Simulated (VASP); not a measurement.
Set up this calculation in VASP 6.6.1, as the native input.

* Task: optical spectrum
* Functional: B3LYP
* Potentials or basis: VASP PAW PBE potentials, release 64 (Zr_sv, N_s)
* Cutoff: 400 eV
* k mesh: 5 × 5 × 5
* Occupations: gaussian, width 0.05 eV
* Spin: no spin polarisation
* Grid for exact exchange (PRECFOCK): Fast
* Exchange at q = 0: truncated
* Further INCAR settings: ALGO = Normal; EDIFF = 1e-06; NBANDS = 40

Crystal: ZrN.

```
CELL_PARAMETERS angstrom
-0.01119 2.33182 2.31594
2.30021 0.00146 2.30329
2.27417 2.29313 0.02750
ATOMIC_POSITIONS crystal
Zr 0.50000 0.50000 0.50000
N 0.00000 0.00000 0.00000
```

The cell isn't the ideal one: cell strained at random at fixed volume.

One way to write it, as run:

POSCAR

```
ZrN
1.0
   -0.0111870000      2.3318220000      2.3159440000
    2.3002070000      0.0014630000      2.3032950000
    2.2741670000      2.2931330000      0.0275020000
Zr N
1 1
Direct
    0.5000000000      0.5000000000      0.5000000000
    0.0000000000      0.0000000000      0.0000000000
```

INCAR.step1

```
SYSTEM = ZrN
ALGO     = Normal         ! electronic algorithm
EDIFF    = 1E-5           ! SCF threshold, eV
ENCUT    = 400            ! plane-wave cutoff, eV
GGA      = PE             ! functional
ISIF     = 2              ! what is computed and relaxed
ISMEAR   = 0              ! smearing method
LASPH    = .TRUE.         ! aspherical terms in the spheres
LCHARG   = .FALSE.        ! write CHGCAR
LREAL    = .FALSE.        ! projectors in reciprocal space
LWAVE    = .TRUE.         ! write WAVECAR
NBANDS   = 40             ! bands
NELM     = 60             ! most SCF steps
PREC     = Accurate       ! precision mode
SIGMA    = 0.05           ! smearing width, eV
```

INCAR.step2

```
SYSTEM = ZrN
AEXX     = 0.2            ! exact-exchange fraction
AGGAC    = 0.81         
AGGAX    = 0.72         
ALDAC    = 0.19         
ALGO     = Normal         ! electronic algorithm
CSHIFT   = 0.05         
EDIFF    = 1E-6           ! SCF threshold, eV
ENCUT    = 400            ! plane-wave cutoff, eV
GGA      = B3             ! functional
HFRCUT   = -1           
ISIF     = 2              ! what is computed and relaxed
ISMEAR   = 0              ! smearing method
ISTART   = 1            
LASPH    = .TRUE.         ! aspherical terms in the spheres
LCHARG   = .FALSE.        ! write CHGCAR
LHFCALC  = .TRUE.         ! exact exchange
LOPTICS  = .TRUE.         ! frequency-dependent dielectric function
LREAL    = .FALSE.        ! projectors in reciprocal space
LWAVE    = .FALSE.        ! write WAVECAR
NBANDS   = 40             ! bands
NEDOS    = 2000           ! points of the DOS
NELM     = 60             ! most SCF steps
PREC     = Accurate       ! precision mode
PRECFOCK = Fast         
SIGMA    = 0.05           ! smearing width, eV
```

KPOINTS

```
k-points
0
G
  5 5 5
  0 0 0
```

Potentials or basis: VASP PAW PBE potentials, release 64 (Zr_sv, N_s).

Run with:

```console
$ cat potpaw_PBE.64/Zr_sv/POTCAR potpaw_PBE.64/N_s/POTCAR > POTCAR
$ cp INCAR.step1 INCAR
$ mpirun -np 1 vasp_std > vasp.out
$ cp INCAR.step2 INCAR
$ mpirun -np 1 vasp_std > vasp.out
```

Results of the run:

| Property | Result |
| --- | --- |
| Pressure | 1.6 GPa |
| Band gap on the k mesh | none (metal or under the smearing width) |

Caveat: the k mesh is coarse (spacing up to 0.48 Å⁻¹), so the values aren't converged, least of all with exact exchange; spectra need much finer meshes, so this one isn't converged; these spectra lack excitons; the intraband (Drude) part of a metal's response may be missing; the PAW data sets were made with another functional, which shifts forces and pressure a little.

Wall time 25 min on 1 thread of Intel(R) Xeon(R) Platinum 8488C (Sapphire Rapids), with other jobs on the host, peak memory 0.19 GiB.
